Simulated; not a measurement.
The system is Ti3In.

```
In Ti
1.0
     0.00000    3.32106    3.32106
     3.32106    0.00000    3.32106
     3.32106    3.32106    0.00000
In Ti
1 3
Direct
  0.50000 0.50000 0.50000
  0.25000 0.25000 0.25000
  0.00000 0.00000 0.00000
  0.75000 0.75000 0.75000
```

The cell comes from a database or a generator and needn't be the stable form of this composition.

Base run:

- Program: an electronic-structure code
- Functional: LDA
- Potentials or basis: all-electron LAPW, scalar-relativistic
- Cutoff: 213 eV (chosen from the basis error)
- Basis error allowed: 0.002 eV/atom
- k mesh: 7 × 7 × 7
- Occupations: fermi-dirac, width 0.05 eV
- Spin: no spin polarisation

Its results: pressure -9.1 GPa.

Q: The run is repeated on the same cell with these changes: functional from LDA to PBEsol. What comes out?

A: Pressure -5.3 GPa.

PBEsol binds less tightly than LDA, so the same cell stands under more pressure.

Wall time of the runs with 4 atoms in the input: LDA band structure, 22 s; PBEsol band structure, 23 s. They ran on 2 threads of Arm Neoverse N1. This isn't a like-for-like benchmark. The hosts were shared with other jobs. The program was a development build.
